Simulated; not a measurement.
## What a change of settings does to a run on LaP

The cell is COD entry 1538844, as deposited and not checked against the literature; nothing was relaxed. The listed cell was then made from it by scaling, straining or moving an atom.

First run: DFT, PBE, all-electron LAPW, scalar-relativistic.

Command: `dft run input.yaml --threads 1 --pin off --max-ram 2048MiB --backend cpu --events-out ev --progress --plain --runs-dir out` The run took 8.4 s on 1 thread of AMD EPYC 9R45 96-Core Processor (Zen 5), with other jobs on the host, peak memory 0.52 GiB.

```yaml
crystal:
  lattice:
    - [-0.06025, 3.0125, 3.0125]
    - [3.0125, -0.06025, 3.0125]
    - [2.95225, 2.95225, 0.0]
  atoms:
    - { symbol: La, position: [0.0, 0.0, 0.0] }
    - { symbol: P, position: [0.5, 0.5, 0.5] }
kpoints:
  mp_grid: { grid: [10, 10, 10] }
scf:
  occupations: { method: fermi_dirac, width: 0.03 }
hamiltonian:
  xc: pbe
  pseudopotentials: { kind: all_electron, lapw: { basis_error: 0.001 } }
output:
  forces: true
  stress: true
  eigenvalues: true
```

Result: converged; pressure 1.03 GPa; no gap on the k mesh; 7 SCF iterations.

Spin–orbit coupling is left out, though it moves levels of the heavy atoms by tenths of an eV or more.

The input is then changed:

```diff
@@ -8,5 +8,5 @@
     - { symbol: P, position: [0.5, 0.5, 0.5] }
 kpoints:
-  mp_grid: { grid: [10, 10, 10] }
+  mp_grid: { grid: [12, 12, 12] }
 scf:
   occupations: { method: fermi_dirac, width: 0.03 }
@@ -18,3 +18,5 @@
   stress: true
   eigenvalues: true
+basis:
+  xc_grid: 2
```

Problem. Predict the outcome of the changed run.

Solution. It converged; energy at zero smearing -0.3 meV/atom from the first run; pressure 1.02 GPa; no gap on the k mesh; 7 SCF iterations.

The results part of its log:

```
SCF 1 converged in 7 iterations: F = -240420.353208 eV  dr2 = 7.37e-9
SCF converged after 7 iterations
Free energy (F): -240420.353208 eV
Harris-Foulkes:  -240420.353208 eV  (|F-HF|=2.08e-8)
Internal energy: -240420.352684 eV  (E = F + TS)
E sigma→0 (E₀):  -240420.352946 eV
Entropy (-TS):   -0.000524 eV (-0.262 meV/atom)
Fermi energy:    11.414105 eV
--- Per-component energies (eV) ---
  E_band       = -3368.618083
  E_kinetic    = 256174.537904
  E_xc         = -6182.681629
  E_electrostatic = -490412.208959  (all electrons and nuclei)
  E_smearing   = -0.000524  (= −TS)
  E_closure    = 0.000000  (closes the sum)
  E_atoms      = -240406.980685  (free atoms, spherical and without spin; not in F)
  Σ components = -240420.353208   (vs F -240420.353208, Δ=0.00e0)
  Basis errors (estimates in eV, not in F): energy 3.8e-4 per atom: plane waves 3.4e-4 (1.9e-4 summed), levels above the bands 1.5e-41, relativity 1.7e-8, radial functions 4.1e-5, core shells 5.5e-12; eigenvalues (radial functions only) 1.9e-6; not estimated: angular momenta, meshes, grids; target (lapw.basis_error) 1.0e-3; muffin-tin radii P 1.350 Å, La 1.662 Å
--- Forces (eV/Å), atoms counted from 1 ---
  atom   1  La     0.00000000     0.00000000     0.00000000
  atom   2  P      0.00000000     0.00000000    -0.00000000
  max |Σ_I F_I| component: 7.70e-31 eV/Å
--- Stress (GPa, compression-positive) ---
        1.034607       1.324141       0.000000
        1.324141       1.034607      -0.000000
        0.000000      -0.000000       0.996661
  P = ⅓ Tr σ = 1.0220 GPa (10.220 kbar)
--- Band table (eV; the first three rows and the last of 280) ---
  k-point 0: bands = ["-247.1321", "-180.7168", "-180.7152", "-180.7138", "-155.1557", "-105.6298", "-105.6294", "-105.6293", "-84.7155", "-84.7151", "-84.7142", "-84.6942", "-84.6939", "-20.3596", "-3.8941", "-3.8817", "-3.8665", "2.2203", "11.4115", "11.4757", "11.5581", "13.0085", "13.1593", "13.3718", "14.0192", "14.0428"]
  k-point 1: bands = ["-247.1321", "-180.7168", "-180.7152", "-180.7138", "-155.1557", "-105.6298", "-105.6294", "-105.6293", "-84.7155", "-84.7151", "-84.7142", "-84.6942", "-84.6939", "-20.3561", "-3.9265", "-3.8973", "-3.8806", "2.3165", "11.1847", "11.1929", "11.2982", "13.1134", "13.1996", "13.3720", "14.1342", "14.1730"]
  k-point 2: bands = ["-247.1321", "-180.7168", "-180.7152", "-180.7138", "-155.1557", "-105.6298", "-105.6294", "-105.6293", "-84.7155", "-84.7151", "-84.7142", "-84.6942", "-84.6939", "-20.3465", "-4.0679", "-3.9060", "-3.8936", "2.5786", "10.4755", "10.7155", "10.8432", "13.2148", "13.3757", "13.5646", "14.3054", "14.3297"]
  k-point 279: bands = ["-247.1321", "-180.7168", "-180.7152", "-180.7138", "-155.1557", "-105.6298", "-105.6294", "-105.6293", "-84.7155", "-84.7151", "-84.7142", "-84.6942", "-84.6939", "-20.2961", "-4.3803", "-4.1035", "-4.0519", "2.5958", "10.5029", "11.1903", "11.3057", "11.3673", "14.2963", "14.3288", "14.3957", "14.4138"]
```
